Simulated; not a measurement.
Input and command of a calculation (plane waves; scalar-relativistic PAW potentials unless the input names others):

```yaml
crystal:
  lattice:
    - [3.1792999974, 0.0, 0.0]
    - [-1.5896499987, 2.753354564, 0.0]
    - [0.0, 0.0, 28.850168912]
  atoms:
    - { symbol: P, position: [0.6666666667, 0.3333333333, 0.2599638159] }
    - { symbol: B, position: [0.3333333333, 0.6666666667, 0.2829818932] }
    - { symbol: P, position: [0.3333333333, 0.6666666667, 0.3513746741] }
    - { symbol: B, position: [0.6666666667, 0.3333333333, 0.3743927514] }
    - { symbol: P, position: [0.6666666667, 0.3333333333, 0.4427855323] }
    - { symbol: B, position: [0.3333333333, 0.6666666667, 0.4658036096] }
    - { symbol: P, position: [0.3333333333, 0.6666666667, 0.5341963904] }
    - { symbol: B, position: [0.6666666667, 0.3333333333, 0.5572144677] }
    - { symbol: P, position: [0.6666666667, 0.3333333333, 0.6256072486] }
    - { symbol: B, position: [0.3333333333, 0.6666666667, 0.6486253259] }
    - { symbol: P, position: [0.3333333333, 0.6666666667, 0.7170181068] }
    - { symbol: B, position: [0.6666666667, 0.3333333333, 0.7400361841] }
basis:
  ecutwfc: "250 eV"
kpoints:
  mp_grid: { grid: [9, 9, 1] }
hamiltonian:
  xc: pbe
scf:
  occupations: { method: gaussian, width: 0.05 }
output:
  forces: true
  eigenvalues: true
  stress: true
efield:
  axis: 3
  dipole_correction: true
  ramp_width: 0.04
```

```bash
dft run input.yaml --threads 1 --pin off --max-ram 2560MiB --backend cpu --events-out ev --progress --plain --runs-dir out
```

Abridged log:
```
Warning: basis.ecutwfc = 250 eV is below the records' recommended 420 eV, and the density's cutoff is lower with it unless basis.ecutrho_ratio is high enough to keep the records' density cutoff: compare with a run at a higher cutoff
Basis set: ecut = 250 eV, 2181 PW (Γ), exchange–correlation on 36×36×300 points (8 copies of the dense FFT grid, shifted against one another)
Bands: 36, of which v1, the nominal top of the filled ones, is band 24 counted from 1 (23 counted from 0)
Symmetry: 6 space group operations
k-points: 12 of 81 (time reversal used)
SCF iter   1: F=—  HF=-5469.733738 eV  |F-HF|=—  |Δ(HF+E_count)|=         —  Δρ=1.63e-2  dr2=2.96e1  ethr=1.77e-3  p=0.015 e·Å  D=1.09e-2 V/Å  ΔV_dip=-0.32 eV  dr2_dipole=3.10e1  V_vac-E_F(+/−)=5.13/5.45 eV  ⟨swp⟩=7.8  Hψ=2573  notcnv=0  defer=29
efield: sawtooth ramp at fractional position 0.9800 (placed from the atoms, in the widest stretch of the axis that holds none; the zero of the levels goes with the place), width 0.0400; the density the first Hamiltonian is built on has a dipole p = 0.015 e·Å; the dipole correction subtracts the counter field D = 1.09e-2 V/Å, which shifts the + side's vacuum level by -0.32 eV against the − side's; the planar-averaged density in the ramp window peaks in size at 1.0e-4 e/Å³
SCF iter   2: F=—  HF=-5662.634055 eV  |F-HF|=—  |Δ(HF+E_count)|=    1.93e2  Δρ=2.27e-1  dr2=1.48e4  ethr=1.77e-3  p=1.399 e·Å  D=1.00e0 V/Å  ΔV_dip=-28.93 eV  dr2_dipole=1.73e4  V_vac-E_F(+/−)=-7.14/21.78 eV  ⟨swp⟩=22.1  Hψ=6434  notcnv=0  defer=88  recentre
SCF iter   3: F=—  HF=-5469.387034 eV  |F-HF|=—  |Δ(HF+E_count)|=    1.93e2  Δρ=5.83e-3  dr2=2.28e0  ethr=1.77e-3  p=0.066 e·Å  D=4.71e-2 V/Å  ΔV_dip=-1.36 eV  dr2_dipole=1.41e0  V_vac-E_F(+/−)=5.00/6.37 eV  ⟨swp⟩=12.6  Hψ=3375  notcnv=0  defer=59
SCF iter   4: F=—  HF=-5469.390615 eV  |F-HF|=—  |Δ(HF+E_count)|=   3.58e-3  Δρ=1.05e-2  dr2=6.60e0  ethr=1.77e-3  p=0.032 e·Å  D=2.32e-2 V/Å  ΔV_dip=-0.67 eV  dr2_dipole=6.92e0  V_vac-E_F(+/−)=5.78/6.48 eV  ⟨swp⟩=4.1  Hψ=701  notcnv=0  defer=56  recentre
SCF iter   5: F=—  HF=-5469.375078 eV  |F-HF|=—  |Δ(HF+E_count)|=   1.55e-2  Δρ=7.43e-3  dr2=6.20e0  ethr=1.77e-3  p=0.021 e·Å  D=1.49e-2 V/Å  ΔV_dip=-0.43 eV  dr2_dipole=6.32e0  V_vac-E_F(+/−)=5.56/6.00 eV  ⟨swp⟩=1.9  Hψ=491  notcnv=0  defer=52
SCF iter   6: F=—  HF=-5469.352331 eV  |F-HF|=—  |Δ(HF+E_count)|=   2.27e-2  Δρ=7.26e-3  dr2=5.59e0  ethr=1.77e-3  p=0.003 e·Å  D=2.03e-3 V/Å  ΔV_dip=-0.06 eV  dr2_dipole=5.53e0  V_vac-E_F(+/−)=6.03/6.12 eV  ⟨swp⟩=3.9  Hψ=492  notcnv=0  defer=57
SCF iter   7: F=—  HF=-5469.330354 eV  |F-HF|=—  |Δ(HF+E_count)|=   2.20e-2  Δρ=1.96e-3  dr2=4.77e-2  ethr=1.77e-3  p=0.020 e·Å  D=1.42e-2 V/Å  ΔV_dip=-0.41 eV  dr2_dipole=2.05e-2  V_vac-E_F(+/−)=5.60/6.02 eV  ⟨swp⟩=1.3  Hψ=450  notcnv=0  defer=52
SCF iter   8: F=—  HF=-5469.335778 eV  |F-HF|=—  |Δ(HF+E_count)|=   5.42e-3  Δρ=4.02e-3  dr2=1.87e0  ethr=9.95e-5  p=0.042 e·Å  D=2.98e-2 V/Å  ΔV_dip=-0.86 eV  dr2_dipole=1.96e0  V_vac-E_F(+/−)=5.02/5.88 eV  ⟨swp⟩=4.4  Hψ=637  notcnv=0  defer=62
   ...
SCF iter  13: F=—  HF=-5469.324170 eV  |F-HF|=—  |Δ(HF+E_count)|=   6.29e-5  Δρ=1.82e-4  dr2=3.24e-3  ethr=2.36e-5  p=0.053 e·Å  D=3.83e-2 V/Å  ΔV_dip=-1.10 eV  dr2_dipole=3.17e-3  V_vac-E_F(+/−)=4.67/5.77 eV  ⟨swp⟩=1.0  Hψ=380  notcnv=0  defer=62
SCF iter  14: F=—  HF=-5469.324158 eV  |F-HF|=—  |Δ(HF+E_count)|=   1.16e-5  Δρ=7.13e-5  dr2=7.75e-5  ethr=6.74e-6  p=0.054 e·Å  D=3.83e-2 V/Å  ΔV_dip=-1.11 eV  dr2_dipole=2.64e-5  V_vac-E_F(+/−)=4.66/5.77 eV  ⟨swp⟩=1.0  Hψ=370  notcnv=0  defer=62
SCF iter  15: F=—  HF=-5469.324264 eV  |F-HF|=—  |Δ(HF+E_count)|=   1.06e-4  Δρ=4.54e-5  dr2=3.24e-5  ethr=1.61e-7  p=0.054 e·Å  D=3.84e-2 V/Å  ΔV_dip=-1.11 eV  dr2_dipole=6.03e-6  V_vac-E_F(+/−)=4.66/5.77 eV  ⟨swp⟩=1.9  Hψ=452  notcnv=0  defer=62
SCF iter  16: F=—  HF=-5469.324265 eV  |F-HF|=—  |Δ(HF+E_count)|=   6.92e-7  Δρ=3.40e-5  dr2=2.38e-5  ethr=6.74e-8  p=0.054 e·Å  D=3.85e-2 V/Å  ΔV_dip=-1.11 eV  dr2_dipole=4.15e-6  V_vac-E_F(+/−)=4.66/5.77 eV  ⟨swp⟩=1.2  Hψ=373  notcnv=0  defer=62
SCF iter  17: F=—  HF=-5469.324263 eV  |F-HF|=—  |Δ(HF+E_count)|=   1.24e-6  Δρ=1.79e-5  dr2=6.57e-6  ethr=4.96e-8  p=0.054 e·Å  D=3.86e-2 V/Å  ΔV_dip=-1.11 eV  dr2_dipole=1.90e-6  V_vac-E_F(+/−)=4.66/5.77 eV  ⟨swp⟩=1.8  Hψ=380  notcnv=0  defer=62
SCF iter  18: F=—  HF=-5469.324263 eV  |F-HF|=—  |Δ(HF+E_count)|=   1.50e-7  Δρ=1.42e-5  dr2=6.52e-6  ethr=1.37e-8  p=0.054 e·Å  D=3.86e-2 V/Å  ΔV_dip=-1.11 eV  dr2_dipole=4.89e-6  V_vac-E_F(+/−)=4.66/5.77 eV  ⟨swp⟩=1.5  Hψ=376  notcnv=0  defer=62
SCF iter  19: F=—  HF=-5469.324263 eV  |F-HF|=—  |Δ(HF+E_count)|=   1.71e-7  Δρ=7.11e-6  dr2=1.30e-6  ethr=1.36e-8  p=0.054 e·Å  D=3.86e-2 V/Å  ΔV_dip=-1.11 eV  dr2_dipole=6.46e-7  V_vac-E_F(+/−)=4.66/5.77 eV  ⟨swp⟩=1.1  Hψ=387  notcnv=0  defer=62
SCF iter  20: F=-5469.324263 eV  HF=-5469.324263 eV  |F-HF|=1.02e-7  |Δ(HF+E_count)|=   8.56e-8  Δρ=3.07e-6  dr2=7.65e-8  ethr=2.08e-10  p=0.054 e·Å  D=3.86e-2 V/Å  ΔV_dip=-1.11 eV  dr2_dipole=3.30e-8  V_vac-E_F(+/−)=4.66/5.77 eV  ⟨swp⟩=21.9  Hψ=4126  notcnv=0
SCF 1 converged in 20 iterations: F = -5469.324263 eV  dr2 = 7.65e-8
SCF converged after 20 iterations
Free energy (F): -5469.324263 eV
Harris-Foulkes:  -5469.324263 eV  (|F-HF|=1.02e-7)
Internal energy: -5469.309501 eV  (E = F + TS)
E sigma→0 (E₀):  -5469.316882 eV
Entropy (-TS):   -0.014761 eV (-1.230 meV/atom)
Fermi energy:    2.907826 eV
Dipole field:    D = 0.038851 V/Å  (p = 0.054224 e·Å, saw-weighted, corrected)
Work function:   Φ+ = 4.6547 eV   Φ− = 5.7755 eV
Levels:          The Fermi level and band energies are counted from a zero that moves with the ramp; work functions are not
--- Forces (eV/Å), atoms counted from 1 ---
  atom   1  P      0.00000000     0.00000000     0.47026583
  atom   2  B      0.00000000     0.00000000    -0.82039996
  atom   3  P      0.00000000     0.00000000     0.13570956
  atom   4  B      0.00000000     0.00000000     0.00125290
  atom   5  P      0.00000000     0.00000000    -0.02894237
  atom   6  B      0.00000000     0.00000000     0.01686488
  atom   7  P      0.00000000     0.00000000     0.04538589
  atom   8  B      0.00000000     0.00000000    -0.06800469
  atom   9  P      0.00000000     0.00000000     0.24886188
  atom  10  B      0.00000000     0.00000000    -0.55179702
  atom  11  P      0.00000000     0.00000000     2.65584659
  atom  12  B      0.00000000     0.00000000    -2.10511516
--- Stress (GPa, compression-positive) ---
        1.487173       0.000000       0.000000
        0.000000       1.487173       0.000000
        0.000000       0.000000       1.157513
  P = ⅓ Tr σ = 1.3773 GPa (13.773 kbar)
```

Apart from outputs and empty bands, the input differs from a reference run on usual settings in hamiltonian.xc: "pbesol" → "pbe"; basis.ecutwfc: 420 → "250 eV". The reference, at the same geometry (not necessarily relaxed), gave pressure -0.41 GPa (averaged over a cell that holds vacuum), largest force 2.548 eV/Å, no gap on the mesh. This run converged in 20 SCF iterations (reference: 21) with a total energy on another zero, pressure 1.38 GPa (averaged over a cell that holds vacuum), largest force 2.656 eV/Å, no gap on the mesh. Its cutoff is looser than usual. The Hamiltonian differs as well, so the change in the result can't be put down to that alone.

Time: 13 s on 1 thread of Intel(R) Xeon(R) Platinum 8259CL CPU @ 2.50GHz (Skylake/Cascade Lake) (shared host), peak memory 0.38 GiB.